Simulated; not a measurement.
input.yaml

```yaml
crystal:
  lattice:
    - [-2.0515, 2.0515, 5.1035]
    - [2.0515, -2.0515, 5.1035]
    - [2.0515, 2.0515, -5.1035]
  atoms:
    - { symbol: "Y", position: [0.0, 0.0, 0.0] }
    - { symbol: Ge, position: [0.378, 0.378, 0.0] }
    - { symbol: Ge, position: [0.622, 0.622, 0.0] }
    - { symbol: Rh, position: [0.75, 0.25, 0.5] }
    - { symbol: Rh, position: [0.25, 0.75, 0.5] }
basis:
  ecutwfc: 500
kpoints:
  mp_grid: { grid: [12, 12, 12] }
hamiltonian:
  xc: r2scan
scf:
  occupations: { method: gaussian, width: 0.1 }
output:
  forces: true
  stress: true
  eigenvalues: true
  write_density: true
  write_potential: true
  elf: true
  volumetric_format: npy
relax:
  adjacent_minimum: "off"
  f_tol: 0.005
  max_steps: 80
  cell: { stress_tol: 0.05 }
```

Run as
```bash
dft run input.yaml --threads 1 --pin off --max-ram 2560MiB --backend cpu --events-out ev --progress --plain --runs-dir out
```

Theory: DFT r2SCAN, scalar-relativistic, plane waves, PAW.

From the run's log, abridged:

```
Pseudopotentials: kind: paw
Pseudopotential: Y, paw, valence charge 11, recommended cutoff 500 eV (meta_gga)
Pseudopotential: Ge, paw, valence charge 14, recommended cutoff 500 eV (meta_gga)
Pseudopotential: Rh, paw, valence charge 17, recommended cutoff 500 eV (meta_gga)
Functional definition: r2SCAN
Crystal: 5 atoms, lattice volume = 85.915 Å³
Basis set: ecut = 500 eV, 2179 PW (Γ), exchange–correlation on 180×180×180 points (64 copies of the dense FFT grid, shifted against one another)
Bands: 44, of which v1, the nominal top of the filled ones, is band 37 counted from 1 (36 counted from 0)
Symmetry: 16 space group operations
Space group: I4/mmm (ITA 139), of the structure as read, at distance tolerance 4.4e-5 Å
k-points: 163 of 1728
Initial density: superposition of atomic densities (neutral atoms: chi_scale 0, normalization atom), corrected by the library's trained network
Initial wavefunctions: pseudopotential atomic-orbital guess
Functional: x = r2scan, c = r2scan; τ floored in thin density (d = 2e-4 eV/Å³)
SCF iter   1: F=—  HF=-25300.851782 eV  |F-HF|=—  |Δ(HF+E_count)|=         —  Δρ=9.65e-3  dr2=1.17e-1  dr2_τ=4.19e-2  ethr=1.77e-3  ⟨swp⟩=5.8  Hψ=24597  notcnv=0  defer=6
SCF iter   2: F=—  HF=-25300.890229 eV  |F-HF|=—  |Δ(HF+E_count)|=   3.84e-2  Δρ=5.48e-3  dr2=3.80e-2  dr2_τ=1.64e-3  ethr=1.60e-4  ⟨swp⟩=2.0  Hψ=13970  notcnv=0  defer=211
SCF iter   3: F=—  HF=-25300.885774 eV  |F-HF|=—  |Δ(HF+E_count)|=   4.46e-3  Δρ=2.12e-3  dr2=7.27e-3  dr2_τ=1.99e-4  ethr=5.21e-5  ⟨swp⟩=1.8  Hψ=7269  notcnv=0  defer=211
SCF iter   4: F=—  HF=-25300.884978 eV  |F-HF|=—  |Δ(HF+E_count)|=   7.96e-4  Δρ=8.77e-4  dr2=7.37e-4  dr2_τ=8.18e-5  ethr=9.96e-6  ⟨swp⟩=2.8  Hψ=12832  notcnv=0  defer=211
SCF iter   5: F=—  HF=-25300.884992 eV  |F-HF|=—  |Δ(HF+E_count)|=   1.40e-5  Δρ=3.98e-4  dr2=1.41e-4  dr2_τ=8.73e-6  ethr=1.01e-6  ⟨swp⟩=2.0  Hψ=11431  notcnv=0  defer=211
SCF iter   6: F=—  HF=-25300.885023 eV  |F-HF|=—  |Δ(HF+E_count)|=   3.01e-5  Δρ=1.06e-4  dr2=1.05e-5  dr2_τ=4.32e-7  ethr=1.94e-7  ⟨swp⟩=2.1  Hψ=9740  notcnv=0  defer=211
SCF iter   7: F=—  HF=-25300.885150 eV  |F-HF|=—  |Δ(HF+E_count)|=   1.28e-4  Δρ=3.42e-5  dr2=1.82e-6  dr2_τ=5.57e-8  ethr=1.43e-8  ⟨swp⟩=2.0  Hψ=11786  notcnv=0  defer=211
SCF iter   8: F=—  HF=-25300.885150 eV  |F-HF|=—  |Δ(HF+E_count)|=   1.43e-7  Δρ=9.84e-6  dr2=1.18e-7  dr2_τ=5.90e-9  ethr=2.49e-9  ⟨swp⟩=2.0  Hψ=8988  notcnv=0  defer=211
SCF iter   9: F=-25300.885150 eV  HF=-25300.885150 eV  |F-HF|=2.05e-9  |Δ(HF+E_count)|=   6.44e-8  Δρ=2.85e-6  dr2=1.30e-8  dr2_τ=2.73e-10  ethr=1.37e-10  ⟨swp⟩=12.4  Hψ=42296  notcnv=0
SCF 1 converged in 9 iterations: F = -25300.885150 eV  dr2 = 1.30e-8
relax step   1: F+E_penalty+E_count = -25300.88515047 eV  Δ(F+E_penalty+E_count) = +0.000e0 eV  max|allowed force component| = 6.063e-2 eV/Å  Δτ_max = 0.0000 Å  P = +1.918 GPa  Ω = 85.915 Å³  (9 SCF iters, dr2 threshold 1.00e-7 eV, accepted)
Crystal: 5 atoms, lattice volume = 87.287 Å³
Basis set: ecut = 500 eV, 2235 PW (Γ), exchange–correlation on 180×180×180 points (64 copies of the dense FFT grid, shifted against one another)
Initial density: handed on by an earlier stage of this run
Initial wavefunctions: those handed on with the density
SCF iter   1: F=—  HF=-25300.870141 eV  |F-HF|=—  |Δ(HF+E_count)|=         —  Δρ=3.52e-3  dr2=2.03e-2  dr2_τ=1.86e-2  ethr=2.61e-5  ⟨swp⟩=1.1  Hψ=30246  notcnv=0
SCF iter   2: F=—  HF=-25300.891835 eV  |F-HF|=—  |Δ(HF+E_count)|=   2.17e-2  Δρ=1.28e-3  dr2=1.07e-3  dr2_τ=6.67e-4  ethr=2.61e-5  ⟨swp⟩=2.0  Hψ=12143  notcnv=0
SCF iter   3: F=—  HF=-25300.891888 eV  |F-HF|=—  |Δ(HF+E_count)|=   5.31e-5  Δρ=5.88e-4  dr2=3.91e-4  dr2_τ=1.96e-5  ethr=1.46e-6  ⟨swp⟩=2.2  Hψ=9173  notcnv=0
SCF iter   4: F=—  HF=-25300.891981 eV  |F-HF|=—  |Δ(HF+E_count)|=   9.32e-5  Δρ=2.22e-4  dr2=7.02e-5  dr2_τ=3.96e-6  ethr=5.36e-7  ⟨swp⟩=2.0  Hψ=12800  notcnv=0
SCF iter   5: F=—  HF=-25300.891975 eV  |F-HF|=—  |Δ(HF+E_count)|=   5.97e-6  Δρ=7.97e-5  dr2=7.90e-6  dr2_τ=4.20e-7  ethr=9.62e-8  ⟨swp⟩=2.0  Hψ=9510  notcnv=0
SCF iter   6: F=—  HF=-25300.891975 eV  |F-HF|=—  |Δ(HF+E_count)|=   1.41e-7  Δρ=3.20e-5  dr2=1.26e-6  dr2_τ=5.67e-8  ethr=1.08e-8  ⟨swp⟩=2.0  Hψ=11623  notcnv=0
SCF iter   7: F=-25300.891975 eV  HF=-25300.891975 eV  |F-HF|=2.17e-8  |Δ(HF+E_count)|=   5.02e-9  Δρ=7.34e-6  dr2=6.28e-8  dr2_τ=2.18e-9  ethr=6.85e-10  ⟨swp⟩=9.6  Hψ=46640  notcnv=0
SCF 2 converged in 7 iterations: F = -25300.891975 eV  dr2 = 6.28e-8
relax step   2: F+E_penalty+E_count = -25300.89197503 eV  Δ(F+E_penalty+E_count) = -6.825e-3 eV  max|allowed force component| = 4.359e-2 eV/Å  Δτ_max = 0.0001 Å  P = -0.591 GPa  Ω = 87.287 Å³  energy of the carried Pulay correction = -4.485e-4 eV  (7 SCF iters, dr2 threshold 5.00e-7 eV, accepted)
Crystal: 5 atoms, lattice volume = 86.950 Å³
Basis set: ecut = 500 eV, 2219 PW (Γ), exchange–correlation on 180×180×180 points (64 copies of the dense FFT grid, shifted against one another)
SCF iter   1: F=—  HF=-25300.891424 eV  |F-HF|=—  |Δ(HF+E_count)|=         —  Δρ=8.97e-4  dr2=1.34e-3  dr2_τ=9.70e-4  ethr=1.88e-6  ⟨swp⟩=2.1  Hψ=29038  notcnv=0
SCF iter   2: F=—  HF=-25300.892576 eV  |F-HF|=—  |Δ(HF+E_count)|=   1.15e-3  Δρ=3.07e-4  dr2=6.19e-5  dr2_τ=4.18e-5  ethr=1.84e-6  ⟨swp⟩=2.0  Hψ=9483  notcnv=0
SCF iter   3: F=—  HF=-25300.892688 eV  |F-HF|=—  |Δ(HF+E_count)|=   1.12e-4  Δρ=1.49e-4  dr2=2.69e-5  dr2_τ=1.33e-6  ethr=8.48e-8  ⟨swp⟩=2.6  Hψ=11125  notcnv=0
SCF iter   4: F=—  HF=-25300.892686 eV  |F-HF|=—  |Δ(HF+E_count)|=   1.88e-6  Δρ=4.20e-5  dr2=3.68e-6  dr2_τ=1.48e-7  ethr=3.69e-8  ⟨swp⟩=2.0  Hψ=12777  notcnv=0
SCF iter   5: F=—  HF=-25300.892686 eV  |F-HF|=—  |Δ(HF+E_count)|=   4.63e-7  Δρ=2.05e-5  dr2=6.19e-7  dr2_τ=2.92e-8  ethr=5.04e-9  ⟨swp⟩=2.0  Hψ=10273  notcnv=0
SCF iter   6: F=-25300.892686 eV  HF=-25300.892686 eV  |F-HF|=2.33e-8  |Δ(HF+E_count)|=   1.99e-8  Δρ=7.87e-6  dr2=7.52e-8  dr2_τ=3.05e-9  ethr=6.85e-10  ⟨swp⟩=9.1  Hψ=45226  notcnv=0
SCF 3 converged in 6 iterations: F = -25300.892686 eV  dr2 = 7.52e-8
relax step   3: F+E_penalty+E_count = -25300.89268569 eV  Δ(F+E_penalty+E_count) = -7.107e-4 eV  max|allowed force component| = 2.151e-2 eV/Å  Δτ_max = 0.0006 Å  P = +0.002 GPa  Ω = 86.950 Å³  energy of the carried Pulay correction = -3.391e-4 eV  (6 SCF iters, dr2 threshold 5.00e-7 eV, accepted)
Crystal: 5 atoms, lattice volume = 86.963 Å³
SCF iter   1: F=—  HF=-25300.892683 eV  |F-HF|=—  |Δ(HF+E_count)|=         —  Δρ=1.29e-4  dr2=1.38e-5  dr2_τ=2.93e-5  ethr=1.80e-8  ⟨swp⟩=2.5  Hψ=29246  notcnv=0
SCF iter   2: F=—  HF=-25300.892709 eV  |F-HF|=—  |Δ(HF+E_count)|=   2.64e-5  Δρ=6.44e-5  dr2=1.29e-6  dr2_τ=2.55e-7  ethr=1.80e-8  ⟨swp⟩=2.0  Hψ=12768  notcnv=0
SCF iter   3: F=—  HF=-25300.892709 eV  |F-HF|=—  |Δ(HF+E_count)|=   1.02e-7  Δρ=2.79e-5  dr2=4.38e-7  dr2_τ=1.81e-8  ethr=1.77e-9  ⟨swp⟩=2.0  Hψ=11642  notcnv=0
SCF iter   4: F=-25300.892709 eV  HF=-25300.892709 eV  |F-HF|=7.28e-12  |Δ(HF+E_count)|=   4.18e-8  Δρ=5.89e-6  dr2=2.64e-8  dr2_τ=1.01e-9  ethr=3.96e-11  ⟨swp⟩=6.1  Hψ=44132  notcnv=0
SCF 4 converged in 4 iterations: F = -25300.892709 eV  dr2 = 2.64e-8
relax step   4: F+E_penalty+E_count = -25300.89270901 eV  Δ(F+E_penalty+E_count) = -2.332e-5 eV  max|allowed force component| = 5.259e-3 eV/Å  Δτ_max = 0.0009 Å  P = +0.003 GPa  Ω = 86.963 Å³  energy of the carried Pulay correction = -3.434e-4 eV  (4 SCF iters, dr2 threshold 2.89e-8 eV, accepted)
Crystal: 5 atoms, lattice volume = 86.969 Å³
SCF iter   1: F=—  HF=-25300.892708 eV  |F-HF|=—  |Δ(HF+E_count)|=         —  Δρ=2.60e-5  dr2=8.75e-7  dr2_τ=1.47e-6  ethr=1.23e-9  ⟨swp⟩=2.3  Hψ=29340  notcnv=0
SCF iter   2: F=—  HF=-25300.892710 eV  |F-HF|=—  |Δ(HF+E_count)|=   1.51e-6  Δρ=1.38e-5  dr2=1.22e-7  dr2_τ=1.42e-8  ethr=1.20e-9  ⟨swp⟩=2.0  Hψ=12145  notcnv=0
SCF iter   3: F=—  HF=-25300.892710 eV  |F-HF|=—  |Δ(HF+E_count)|=   1.01e-8  Δρ=6.63e-6  dr2=5.07e-8  dr2_τ=1.57e-9  ethr=1.67e-10  ⟨swp⟩=1.8  Hψ=10670  notcnv=0
SCF iter   4: F=—  HF=-25300.892710 eV  |F-HF|=—  |Δ(HF+E_count)|=   3.54e-9  Δρ=1.83e-6  dr2=1.92e-9  dr2_τ=4.95e-11  ethr=6.94e-11  ⟨swp⟩=2.0  Hψ=11611  notcnv=0
SCF iter   5: F=-25300.892710 eV  HF=-25300.892710 eV  |F-HF|=2.69e-10  |Δ(HF+E_count)|=  7.71e-10  Δρ=6.50e-7  dr2=3.70e-10  dr2_τ=1.41e-11  ethr=2.37e-12  ⟨swp⟩=6.0  Hψ=34116  notcnv=0
SCF 5 converged in 5 iterations: F = -25300.892710 eV  dr2 = 3.70e-10
relax step   5: F+E_penalty+E_count = -25300.89270956 eV  Δ(F+E_penalty+E_count) = -5.524e-7 eV  max|allowed force component| = 1.099e-3 eV/Å  Δτ_max = 0.0002 Å  P = +0.000 GPa  Ω = 86.969 Å³  energy of the carried Pulay correction = -3.452e-4 eV  (5 SCF iters, dr2 threshold 1.73e-9 eV, accepted)
Initial wavefunctions: pseudopotential atomic-orbital guess (no wavefunctions were taken with the density)
SCF iter   1: F=—  HF=-25300.891344 eV  |F-HF|=—  |Δ(HF+E_count)|=         —  Δρ=4.28e-4  dr2=2.87e-6  dr2_τ=4.71e-7  ethr=1.75e-7  ⟨swp⟩=3.0  Hψ=40239  notcnv=0
SCF iter   2: F=—  HF=-25300.892597 eV  |F-HF|=—  |Δ(HF+E_count)|=   1.25e-3  Δρ=2.17e-4  dr2=7.37e-7  dr2_τ=1.27e-5  ethr=3.94e-9  ⟨swp⟩=2.0  Hψ=11802  notcnv=0
SCF iter   3: F=—  HF=-25300.893052 eV  |F-HF|=—  |Δ(HF+E_count)|=   4.54e-4  Δρ=9.91e-6  dr2=1.36e-8  dr2_τ=2.47e-8  ethr=1.01e-9  ⟨swp⟩=2.0  Hψ=11859  notcnv=0
SCF iter   4: F=—  HF=-25300.893052 eV  |F-HF|=—  |Δ(HF+E_count)|=   8.10e-7  Δρ=2.12e-6  dr2=2.18e-9  dr2_τ=2.37e-10  ethr=1.86e-11  ⟨swp⟩=2.0  Hψ=11665  notcnv=0
SCF iter   5: F=—  HF=-25300.893052 eV  |F-HF|=—  |Δ(HF+E_count)|=   8.49e-9  Δρ=7.48e-7  dr2=6.12e-10  dr2_τ=3.66e-11  ethr=2.99e-12  ⟨swp⟩=2.0  Hψ=11846  notcnv=0
SCF iter   6: F=—  HF=-25300.893052 eV  |F-HF|=—  |Δ(HF+E_count)|=  7.64e-10  Δρ=4.14e-7  dr2=2.12e-10  dr2_τ=1.18e-11  ethr=1.00e-12  ⟨swp⟩=2.0  Hψ=9866  notcnv=0
SCF iter   7: F=-25300.893052 eV  HF=-25300.893052 eV  |F-HF|=4.00e-11  |Δ(HF+E_count)|=  1.96e-10  Δρ=2.23e-7  dr2=4.83e-11  dr2_τ=2.28e-12  ethr=1.00e-12  ⟨swp⟩=4.2  Hψ=33796  notcnv=0
SCF 6 converged in 7 iterations: F = -25300.893052 eV  dr2 = 4.83e-11
SCF converged after 7 iterations
Free energy (F): -25300.893052 eV
Harris-Foulkes:  -25300.893052 eV  (|F-HF|=4.00e-11)
Internal energy: -25300.882758 eV  (E = F + TS)
E sigma→0 (E₀):  -25300.887905 eV
Entropy (-TS):   -0.010295 eV (-2.059 meV/atom)
Fermi energy:    15.697265 eV
--- Per-component energies (eV) ---
  E_band       = -611.299607
  E_kinetic    = 1680.727578
  E_local      = -9349.570650  (includes V_loc(G=0)·N_el)
  E_nonlocal   = 1602.380219
  E_hartree    = 3819.928010
  E_xc         = -743.938662
  E_vxc        = -993.056386  (∫ρ·V_xc dr)
  E_paw        = -14121.171583  (= ΣΔE_a)
  E_vpaw       = -1254.878021  (= ΣTr[D̂ρ^β])
  E_aug_tail   = 0.001317  (compensation charges beyond the density's cutoff)
  E_vtau       = 63.240397  (kinetic-family band-sum trace: ∫τ·v_τ [+ j·A + Jᵃ·Aᵃ] dr)
  E_ewald      = -8186.173582
  E_core_change = -3.065404  (= ΣΔE_core)
  E_smearing   = -0.010295  (= −TS)
--- Forces (eV/Å), atoms counted from 1 ---
  atom   1  Y      0.00000000     0.00000000     0.00000000
  atom   2  Ge     0.00000000     0.00000000    -0.00110388
  atom   3  Ge     0.00000000     0.00000000     0.00110388
  atom   4  Rh     0.00000000     0.00000000     0.00000000
  atom   5  Rh     0.00000000     0.00000000     0.00000000
--- Stress (GPa, compression-positive) ---
       -0.000733       0.000000       0.000000
        0.000000      -0.000733       0.000000
        0.000000       0.000000       0.008132
  P = ⅓ Tr σ = 0.0022 GPa (0.022 kbar)
--- Band table (eV; the first three rows and the last of 163) ---
  k-point 0: bands = ["-65.2513", "-65.2196", "-32.4914", "-32.4914", "-32.3128", "-32.3128", "-32.3084", "-32.2664", "-28.8881", "-9.6020", "-9.5378", "-9.5378", "-9.4650", "-9.4613", "-9.4568", "-9.4500", "-9.4500", "-9.4392", "-9.4040", "-8.1949", "-8.1949", "-8.1810", "3.6839", "6.8722", "9.1982", "10.8185", "10.8185", "11.1487", "12.0763", "13.1201", "13.1201", "13.6131", "13.8562", "14.4161", "14.7938", "14.7938", "15.3383", "15.6965", "18.0234", "18.0234", "18.4791", "19.3914", "19.6467", "21.2134"]
  k-point 1: bands = ["-65.2503", "-65.2206", "-32.4930", "-32.4784", "-32.3265", "-32.3116", "-32.3069", "-32.2677", "-28.8875", "-9.6020", "-9.5383", "-9.5371", "-9.4650", "-9.4608", "-9.4584", "-9.4506", "-9.4505", "-9.4395", "-9.4031", "-8.2015", "-8.1996", "-8.1804", "3.7952", "6.8959", "9.3298", "10.6276", "10.8922", "11.2735", "11.9708", "12.9441", "13.2863", "13.5506", "13.8430", "14.2907", "14.3953", "14.7831", "15.2503", "15.9424", "17.0076", "18.3046", "18.9413", "19.5201", "20.4728", "20.6017"]
  k-point 2: bands = ["-65.2473", "-65.2235", "-32.4974", "-32.4427", "-32.3640", "-32.3084", "-32.3028", "-32.2713", "-28.8859", "-9.6018", "-9.5400", "-9.5362", "-9.4648", "-9.4617", "-9.4597", "-9.4521", "-9.4516", "-9.4410", "-9.4008", "-8.2185", "-8.2125", "-8.1779", "4.0954", "6.9610", "9.6437", "10.3073", "11.1016", "11.5356", "11.8348", "12.3157", "13.4698", "13.5423", "13.7100", "13.8660", "13.9789", "14.7422", "15.0876", "16.1952", "16.2129", "18.9343", "19.1696", "19.6550", "19.7595", "21.0012"]
  k-point 162: bands = ["-65.2513", "-65.2196", "-32.4914", "-32.4914", "-32.3128", "-32.3128", "-32.3092", "-32.2663", "-28.8867", "-9.6019", "-9.5370", "-9.5370", "-9.4727", "-9.4537", "-9.4511", "-9.4511", "-9.4502", "-9.4458", "-9.4019", "-8.1962", "-8.1934", "-8.1934", "4.5995", "5.3897", "9.4967", "10.8583", "10.8583", "11.1718", "11.7188", "12.6987", "12.6987", "12.7438", "14.4172", "15.1118", "15.1118", "15.6964", "15.7453", "17.0134", "18.2841", "18.9441", "18.9441", "19.0309", "19.5096", "20.8358"]
--- Relaxed structure (5 steps of the walk, 5 accepted, 1 SCFs on fresh bases) ---
  F+E_penalty+E_count = -25300.89305234 eV   max|allowed force component| = 1.104e-3 eV/Å   (the final SCF, on the basis selected at the relaxed cell)
  cell:  # Å, volume = 86.9688 Å³
    - [-2.05399030, 2.05399030, 5.15355205]
    - [2.05399030, -2.05399030, 5.15355205]
    - [2.05399030, 2.05399030, -5.15355205]
  atoms:
    - { symbol: Y, position: [0.0, 0.0, 0.0] }
    - { symbol: Ge, position: [0.37795512, 0.37795512, 0.0] }
    - { symbol: Ge, position: [0.62204487, 0.62204487, 0.0] }
    - { symbol: Rh, position: [0.75, 0.25, 0.5] }
    - { symbol: Rh, position: [0.25, 0.75, 0.5] }
```

The relaxation met its thresholds.

The run took 6.8 min on 1 thread of Arm Neoverse V2 (shared host), peak memory 1.2 GiB.